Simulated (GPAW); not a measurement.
# Cu (Fm-3m) in GPAW: further runs, part 3 of 3

GPAW 26.7.0.

**6. Equation of state, PW91+D3(BJ)**

Contents of run.py:

```python
from ase import Atoms
from ase.calculators.mixing import SumCalculator
from ase.eos import EquationOfState
from ase.io import Trajectory
from ase.units import GPa
from dftd3.ase import DFTD3
from gpaw import GPAW, PW, setup_paths

setup_paths.insert(0, '.')

atoms = Atoms(['Cu'],
              cell=[[0.0, 1.8075, 1.8075],
                    [1.8075, 0.0, 1.8075],
                    [1.8075, 1.8075, 0.0]],
              scaled_positions=[[0.0, 0.0, 0.0]],
              pbc=True)

traj = Trajectory('eos.traj', 'w')
volumes, energies = [], []
for x in [0.94, 0.96, 0.98, 1.0, 1.02, 1.04, 1.06]:
    a = atoms.copy()
    a.set_cell(atoms.cell * x**(1 / 3), scale_atoms=True)
    calc = GPAW(mode=PW(600),
                xc='GGA_X_PW91+GGA_C_PW91',
                kpts={'size': (13, 13, 13), 'gamma': True},
                occupations={'name': 'fermi-dirac', 'width': 0.05},
                nbands=14,
                convergence={'density': 1e-05, 'energy': 1e-05},
                maxiter=150,
                txt=f'eos-{x:.2f}.txt')
    a.calc = SumCalculator([calc, DFTD3(method='pw91', damping='d3bj')])
    energies.append(a.get_potential_energy())
    volumes.append(a.get_volume())
    p = -a.get_stress()[:3].mean() / GPa
    calc.write(f'eos-{x:.2f}.gpw')
    traj.write(a)
    print(f'{x:.2f} {volumes[-1]:10.4f} A^3 {energies[-1]:14.6f} eV {p:9.3f} GPa', flush=True)

v0, e0, B = EquationOfState(volumes, energies, eos='birchmurnaghan').fit()
print(f'V0 = {v0:.4f} A^3, E0 = {e0:.6f} eV, B0 = {B / GPa:.2f} GPa')
```

Potentials or basis: PAW data sets generated in the run's folder for this functional, pw.

Started as:

```sh
$ gpaw-setup -f GGA_X_PW91+GGA_C_PW91 Cu
$ OMP_NUM_THREADS=1 python run.py
```

Log:

```text
__  _  _
 | _ |_)|_||  |
 |__||  | ||/\| - 26.7.0

Input parameters:
  mode=PW(ecut=600.0),
  convergence={'density': 1e-05, 'energy': 1e-05},
  kpts=MonkhorstPack(size=(13, 13, 13), gamma=True),
  maxiter=150,
  nbands=14,
  occupations=Occupations(name='fermi-dirac', width=0.05),
  xc=XC(name='GGA_X_PW91+GGA_C_PW91')

Diagonalizing LCAO Hamiltonian
Converting LCAO to pw mode

       Cu

Atoms  # Å, Bohr magnetons
|   | symbol |        x |        y |        z |    initial magnetic moments |
|---|--------|----------|----------|----------|-----------------------------|
| 0 |     Cu | 0.000000 | 0.000000 | 0.000000 | ( 0.0000,  0.0000,  0.0000) |

Unit cell  # Å
| periodic |        x |        y |        z |  lengths |    angles |
|----------|----------|----------|----------|----------|-----------|
|      yes | 0.000000 | 1.770602 | 1.770602 | 2.504009 | 60.000000 |
|      yes | 1.770602 | 0.000000 | 1.770602 | 2.504009 | 60.000000 |
|      yes | 1.770602 | 1.770602 | 0.000000 | 2.504009 | 60.000000 |

Number of symmetries: 48
Symmetry operations  # r_c * U_cc + t_c -> r_c
|    | kind |            matrix            |
|----|------|------------------------------|
|  0 |  σ   |  1, 0, 0,  1, 0,-1,  1,-1, 0 |
|  1 |  C2  |  1, 0, 0,  1,-1, 0,  1, 0,-1 |
|  2 |  E   |  1, 0, 0,  0, 1, 0,  0, 0, 1 |
|  3 |  σ   |  1, 0, 0,  0, 0, 1,  0, 1, 0 |
|  4 |  C4  |  1, 0,-1,  1, 0, 0,  1,-1, 0 |
|  5 |  S6  |  1, 0,-1,  1,-1, 0,  1, 0, 0 |
|  6 |  σ   |  1, 0,-1,  0, 1,-1,  0, 0,-1 |
|  7 |  C3  |  1, 0,-1,  0, 0,-1,  0, 1,-1 |
|  8 |  S6  |  1,-1, 0,  1, 0, 0,  1, 0,-1 |
|  9 |  C4  |  1,-1, 0,  1, 0,-1,  1, 0, 0 |
| 10 |  C3  |  1,-1, 0,  0,-1, 1,  0,-1, 0 |
| 11 |  σ   |  1,-1, 0,  0,-1, 0,  0,-1, 1 |
| 12 |  σ   |  0, 1, 0,  1, 0, 0,  0, 0, 1 |
| 13 |  C4  |  0, 1, 0,  0, 1,-1, -1, 1, 0 |
| 14 |  C3  |  0, 1, 0,  0, 0, 1,  1, 0, 0 |
| 15 |  S6  |  0, 1, 0, -1, 1, 0,  0, 1,-1 |
| 16 |  C2  |  0, 1,-1,  1, 0,-1,  0, 0,-1 |
| 17 |  σ   |  0, 1,-1,  0, 1, 0, -1, 1, 0 |
| 18 |  S4  |  0, 1,-1,  0, 0,-1,  1, 0,-1 |
| 19 |  C4  |  0, 1,-1, -1, 1, 0,  0, 1, 0 |
| 20 |  C3  |  0, 0, 1,  1, 0, 0,  0, 1, 0 |
| 21 |  σ   |  0, 0, 1,  0, 1, 0,  1, 0, 0 |
| 22 |  S6  |  0, 0, 1,  0,-1, 1, -1, 0, 1 |
| 23 |  C4  |  0, 0, 1, -1, 0, 1,  0,-1, 1 |
| 24 |  S4  |  0, 0,-1,  1, 0,-1,  0, 1,-1 |
| 25 |  C3  |  0, 0,-1,  0, 1,-1,  1, 0,-1 |
| 26 |  C2  |  0, 0,-1,  0,-1, 0, -1, 0, 0 |
| 27 |  S6  |  0, 0,-1, -1, 0, 0,  0,-1, 0 |
| 28 |  S4  |  0,-1, 1,  1,-1, 0,  0,-1, 0 |
| 29 |  C4  |  0,-1, 1,  0, 0, 1, -1, 0, 1 |
| 30 |  C2  |  0,-1, 1,  0,-1, 0,  1,-1, 0 |
| 31 |  σ   |  0,-1, 1, -1, 0, 1,  0, 0, 1 |
| 32 |  C3  |  0,-1, 0,  1,-1, 0,  0,-1, 1 |
| 33 |  S6  |  0,-1, 0,  0, 0,-1, -1, 0, 0 |
| 34 |  S4  |  0,-1, 0,  0,-1, 1,  1,-1, 0 |
| 35 |  C2  |  0,-1, 0, -1, 0, 0,  0, 0,-1 |
| 36 |  C2  | -1, 1, 0,  0, 1, 0,  0, 1,-1 |
| 37 |  S6  | -1, 1, 0,  0, 1,-1,  0, 1, 0 |
| 38 |  S4  | -1, 1, 0, -1, 0, 1, -1, 0, 0 |
| 39 |  C3  | -1, 1, 0, -1, 0, 0, -1, 0, 1 |
| 40 |  S6  | -1, 0, 1,  0, 0, 1,  0,-1, 1 |
| 41 |  C2  | -1, 0, 1,  0,-1, 1,  0, 0, 1 |
| 42 |  C3  | -1, 0, 1, -1, 1, 0, -1, 0, 0 |
| 43 |  S4  | -1, 0, 1, -1, 0, 0, -1, 1, 0 |
| 44 |  C2  | -1, 0, 0,  0, 0,-1,  0,-1, 0 |
| 45 |  i   | -1, 0, 0,  0,-1, 0,  0, 0,-1 |
| 46 |  σ   | -1, 0, 0, -1, 1, 0, -1, 0, 1 |
| 47 |  C2  | -1, 0, 0, -1, 0, 1, -1, 1, 0 |

BZ-sampling:
  Number of BZ points: 2197
  Number of IBZ points: 84

  Monkhorst-Pack size: [13, 13, 13]
  Monkhorst-Pack shift: [0, 0, 0]

K-points  # in reciprocal-cell coordinates
|     |                                coordinates |     weight |
|-----|--------------------------------------------|------------|
|   0 | (  0.00000000,   0.00000000,   0.00000000) | 0.00045517 |
|   1 | (  0.07692308,   0.07692308,   0.00000000) | 0.00273100 |
|   2 | (  0.07692308,   0.07692308,   0.07692308) | 0.00364133 |
|   3 | (  0.15384615,   0.07692308,   0.07692308) | 0.00546199 |
|   4 | (  0.15384615,   0.15384615,   0.00000000) | 0.00273100 |
|   5 | (  0.15384615,   0.15384615,   0.07692308) | 0.01092399 |
|   6 | (  0.15384615,   0.15384615,   0.15384615) | 0.00364133 |
|   7 | (  0.23076923,   0.15384615,   0.07692308) | 0.01092399 |
|   8 | (  0.23076923,   0.15384615,   0.15384615) | 0.01092399 |
|   9 | (  0.23076923,   0.23076923,   0.00000000) | 0.00273100 |
| ... |                                            |            |
|  83 | (  0.46153846,   0.46153846,   0.46153846) | 0.00364133 |

Plane wave coefficients: 381
Cutoff: 600.0 eV

Spin-components: 1 (collinear spins)
Bands:           14
Projectors:      6
Spin-degeneracy: 2
Datatype:        complex128

Parallelization:
  kpt:    1
  domain: 1
  band:   1

Density:
  Valence electrons: 11.0
  Components: 1
  Grid points: [15 15 15]
  Charge: 0.0  # |e|

Potential:
  Grid points: [15 15 15]

species:
  Cu:
    name:    Copper
    Z:       29.0
    valence: 11
    core:    18
    charge:  0.0  # [|e|]
    compensation charges:
      type: gauss
      rc: 0.33  # [Å]
      lmax: 2
    cutoffs:
      filter: 2.06  # [Å]
      core: 2.43  # [Å]
    projectors
    | kind |    occ | energy [eV] | rcut [Å] |
    |------|--------|-------------|----------|
    |   4s |  1.000 |      -4.662 |    1.164 |
    |   4p |  0.000 |      -0.749 |    1.164 |
    |   3d | 10.000 |      -5.114 |    1.058 |
    |    s |        |      22.549 |    1.164 |
    |    p |        |      26.463 |    1.164 |
    |    d |        |      22.097 |    1.058 |

    Using partial waves for Cu as LCAO basis

Reference energy: -45032.536606  # eV

eigensolver:
  PPCG
  Converge bands: occupied
  niter=2

density mixing:
  MSR1-Mixer
  Pratt-step length: 0.05
  Maximum mixing coefficient: 0.75
  Old densities: 10
  SVD Regularization: 0.005
  Good broyden scale: 1.0
  Trust region scale: 1.0
  Backstep threshold: 4.0
  History deletion threshold: 6.0
  Fourier metric: weight=20.0, sigma=0.015

occupation numbers:
  Fermi-Dirac:
    width: 0.0500  # eV

poisson solver:
  ecut: 4800.0  # eV

xc functional:
  name: GGA_X_PW91+GGA_C_PW91 with 2 nearest neighbor stencil

convergence criteria:
- Maximum integral of absolute [dens]ity change: 1e-05 electrons / valence electron
- Maximum [total energy] change in last 3 cyles: 1e-05 eV / valence electron
- Maximum integral of absolute [eigenst]ate change: 4e-08 eV^2 / valence electron
maximum number of iterations: 150

SCF iterations
|iter     | |      energy | eigst |  dens |
|---------|-|-------------|-------|-------|
|iter:   1| |   -4.596739 | -0.44 |       |
|iter:   2| |   -4.241958 | -3.02 | -0.90 |
|iter:   3| |   -3.666942 | -1.98 | -1.00 |
|iter:   4| |   -3.655988 | -3.97 | -1.83 |
|iter:   5| |   -3.648478 | -3.47 | -1.97 |
|iter:   6| |   -3.648487 | -6.43 | -3.53 |
|iter:   7| |   -3.648483c| -6.16 | -3.51 |
|iter:   8| |   -3.648483c| -8.76c| -4.44 |
|iter:   9| |   -3.648483c| -8.27c| -5.08c|

Converged in 9 steps
Energy contributions relative to reference atoms: (reference = -45032.536606)

Energy contributions:
  Kinetic:          -9.455207
  Coulomb:           7.344089
  Zero:              0.055423
  External:          0.000000
  Xc:               -1.591450
  Entropy:          -0.002676
  Spinorbit:         0.000000
  ----------------------------
  Free energy:      -3.649821
  Extrapolated:     -3.648483

dipole moment: (-7.733117, -7.733117, -7.733117)  # |e|*Ang

Fermi level: 9.010
Eigenvalues  # (at kpt = [0.000, 0.000, 0.000])
| band index |      eig [eV] | occ [0-2] |
|------------|---------------|-----------|
|          0 |        -1.028 |     2.000 |
|          1 |         5.569 |     2.000 |
|          2 |         5.569 |     2.000 |
|          3 |         5.569 |     2.000 |
|          4 |         6.470 |     2.000 |
|          5 |         6.470 |     2.000 |
|          6 |        32.511 |     0.000 |
|          7 |        35.266 |     0.000 |
|          8 |        35.266 |     0.000 |
|          9 |        35.266 |     0.000 |
|         10 |        37.515 |     0.000 |
|         11 |        37.515 |     0.000 |
|         12 |        37.515 |     0.000 |
|         13 |        41.510 |     0.000 |

No gap
No difference between direct/indirect transitions

Stress tensor  # eV/Ang^3
|         x |         y |         z |
|-----------|-----------|-----------|
| -0.087539 |  0.000000 |  0.000000 |
|  0.000000 | -0.087539 |  0.000000 |
|  0.000000 |  0.000000 | -0.087539 |

# Writing to eos-0.94.gpw (mode='')
```

Results:

```yaml
Equilibrium_volume: 11.63 Å³/atom
Bulk_modulus: 156 GPa
Pressure_derivative_of_the_bulk_modulus: 5.1
```

Energy against volume, from the lowest point:
```tsv
volume (Å³/atom)	energy (meV/atom)
11.102	12.70
11.338	3.62
11.574	0.00
11.810	1.19
12.047	6.61
12.283	15.78
12.519	28.28
```

Caveat: with these Cu and Au data sets, volumes or pressures lay over 1.5 % or 2 GPa off other programs in two to four cells of ten.

**7. Overview**

| task | level | potentials or basis | band path | band points | eigensolver | older calculator (legacy_gpaw) | pressure (GPa) | V0 of scaled cells (Å³/atom) | B0 (GPa) |
| --- | --- | --- | --- | --- | --- | --- | --- | --- | --- |
| band structure | revPBE | the program's PAW data sets (release 1.2.1) made for this functional, pw | GXWKGLUWLK,UX | 100 | - | - | 6.9 | - | - |
| band structure | BLYP | PAW data sets generated in the run's folder for this functional, pw | GXWKGLUWLK,UX | 60 | davidson | - | 10.1 | - | - |
| band structure | r2SCAN | GPAW PAW data sets (gpaw-data 1.2.1), pw | GXWKGLUWLK,UX | 80 | - | - | -3.3 | - | - |
| equation of state | optB88-vdW | GPAW PAW data sets (gpaw-data 1.2.1), pw | - | - | - | yes | - | 12.42 | 128 |
| equation of state | PW91+D3(BJ) | PAW data sets generated in the run's folder for this functional, pw | - | - | - | - | - | 11.63 | 156 |

Alike in all rows: no spin polarisation; cell as given; k mesh 13 × 13 × 13; cutoff (eV) 600; smearing fermi-dirac 0.05 eV.

Caveats: with these Cu and Au data sets, volumes or pressures lay over 1.5 % or 2 GPa off other programs in two to four cells of ten; the PAW data sets were made with another functional, which shifts forces and pressure a little (some runs).

Total energies depend on the potentials used, so only differences within one code and one set of settings carry meaning.
